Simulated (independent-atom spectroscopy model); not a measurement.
YFe₂Si₂: photoelectron survey

Material: YFe₂Si₂, density 5.791 g/cm³ (from a DFT-relaxed cell). Simulated survey. Each area is atoms × Dirac-Hartree-Slater cross section × dipole angular factor (unpolarised light) × TPP-2M mean free path, with flat transmission and tabulated elemental binding energies, so there are no chemical shifts. The TPP-2M gap parameter is set to 0, which shortens the paths if the solid is an insulator. Listed are full shells bound by more than 14 eV, with kinetic energy above 150 eV and area above 1 % of the strongest (a doublet is listed only if both partners pass the cuts on binding and kinetic energy, and then whole if its stronger partner passes 1 %); Auger lines and the 2s levels of N, O and F are left out, and shallow levels are bands in real solids.

Input settings:

```yaml
task: "xps"
elements: ["Y", "Fe", "Si"]
counts: [1, 2, 2]
density: 5.791   # g/cm^3
photon_energy: 1486.7   # eV
source_analyser_angle: 60   # deg
valence_electrons: 27
tpp_gap_parameter: 0.0   # eV
```

Conditions: photon energy 1486.7 eV, 60° between source and analyser.

| binding energy (eV) | assignment | relative intensity |
| --- | --- | --- |
| 23.1 | Y 4p3/2 | 4.6 |
| 24.4 | Y 4p1/2 | 2.4 |
| 43.8 | Y 4s | 2.6 |
| 52.7 | Fe 3p | 25.0 |
| 91.3 | Fe 3s | 11.3 |
| 99.2 | Si 2p3/2 | 7.7 |
| 99.8 | Si 2p1/2 | 3.9 |
| 149.7 | Si 2s | 14.1 |
| 155.8 | Y 3d5/2 | 24.5 |
| 157.7 | Y 3d3/2 | 16.9 |
| 298.8 | Y 3p3/2 | 31.4 |
| 310.6 | Y 3p1/2 | 16.0 |
| 392.0 | Y 3s | 12.7 |
| 706.8 | Fe 2p3/2 | 100.0 |
| 719.9 | Fe 2p1/2 | 51.1 |
| 844.6 | Fe 2s | 39.2 |

**Question.** How do the shares of the listed intensity compare with the atomic fractions?

**Answer.** Fe: 62.3 % of the intensity, 40.0 % of the atoms; Y: 30.6 % of the intensity, 20.0 % of the atoms; Si: 7.1 % of the intensity, 40.0 % of the atoms. Subshell cross sections and mean free paths differ from peak to peak.
